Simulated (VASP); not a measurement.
Runs of VASP 6.6.1 on TiRu. It takes space group Pm-3m (No. 221, cubic). The conventional cell has a = 3.070 Å, b = 3.070 Å, c = 3.070 Å, α = 90.00°, β = 90.00°, γ = 90.00°. Ti (site symmetry m-3m) is surrounded by 8 Ru at 2.66 Å. Ru (site symmetry m-3m) has 8 Ti at 2.66 Å as nearest neighbours. The cell comes from a database or a generator and needn't be the stable form of this composition.

| task | cell | k mesh | cutoff (eV) | gap on the mesh (eV) | pressure (GPa) | relaxed volume (Å³/atom) |
| --- | --- | --- | --- | --- | --- | --- |
| single point | Pm-3m, 14.46 Å³/atom | 6 × 6 × 6 | 520 | none | -5.1 | - |
| single point | Pm-3m, 14.14 Å³/atom | 18 × 18 × 18 | 520 | none | (a) | - |
| relaxation of cell and atoms | relaxed | 18 × 18 × 18 | 600 | none | 0.0 | 14.13 |
| relaxation of cell and atoms | relaxed | 6 × 6 × 6 | 600 | none | -0.1 | 14.13 |

Alike in all rows: level PBE+D3(BJ); potentials or basis VASP PAW PBE potentials, release 64 (Ti_sv, Ru_pv); no spin polarisation; smearing gaussian 0.1 eV.

Question: Estimate the missing entries.

Answer: (a) -0.2.

Caveats: pairwise dispersion overbinds metals, which lowers pressure and volume.

A k mesh can miss the band edges, and the runs leave out spin-orbit coupling on Ru.

A gap of «none» marks a metal or a gap under the smearing width.

Wall-clock times with 2 atoms in the input: PBE+D3(BJ) single point (2 runs), 8.2 to 58 s each; PBE+D3(BJ) cell relaxation (2 runs), 26 s to 2 min each. They ran on one MPI rank of AMD EPYC 9R45 (Zen 5). Launch command: `mpirun -np 1 vasp_std > vasp.out`. Each time covers all that its run computed. The hosts were shared with other jobs, which can slow a run.
